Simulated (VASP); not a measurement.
Wanted: the native input for a VASP 6.6.1 run.

```yaml
Task: single point
Functional: PBEsol
Potentials_or_basis: VASP PAW PBE potentials, release 64 (Si, Ru_pv)
Cutoff: 520 eV
k_mesh: 14 × 14 × 14
Occupations: gaussian, width 0.1 eV
Spin: no spin polarisation
Dipole_correction: no
Further_INCAR_settings: ALGO = Normal; EDIFF = 1e-06; NBANDS = 16
```

The structure of SiRu lies in POSCAR:

```
SiRu
1.0
    2.9095084481      0.0000000000      0.0000000000
    0.0000000000      2.9095084481      0.0000000000
    0.0000000000      0.0000000000      2.9095084481
Si Ru
1 1
Direct
    0.5000000000      0.5000000000      0.5000000000
    0.0000000000      0.0000000000      0.0000000000
```

The cell comes from a database or a generator and needn't be the stable form of this composition.

The input as run:

INCAR

```
SYSTEM = SiRu
ALGO = Normal
EDIFF = 1E-6
ENCUT = 520
GGA = PS
ISIF = 2
ISMEAR = 0
LASPH = .True.
LCHARG = .False.
LREAL = .False.
LWAVE = .False.
NBANDS = 16
NELM = 100
PREC = Accurate
SIGMA = 0.1
```

KPOINTS

```
k-points
0
Gamma
  14 14 14
  0 0 0
```

Potentials or basis: VASP PAW PBE potentials, release 64 (Si, Ru_pv).

The run is started by

```bash
$ cat potpaw_PBE.64/Si/POTCAR potpaw_PBE.64/Ru_pv/POTCAR > POTCAR
$ mpirun -np 1 vasp_std > vasp.out
```

Results of the run:

| Quantity | Value |
| --- | --- |
| Pressure | 0.2 GPa |
| Band gap on the k mesh | none (metal or under the smearing width) |

Caveat: the PAW data sets were made with another functional, which shifts forces and pressure a little.

Run time: 12 s on 1 thread of Intel(R) Xeon(R) 6975P-C (Granite Rapids), on a shared host, peak memory 0.17 GiB.
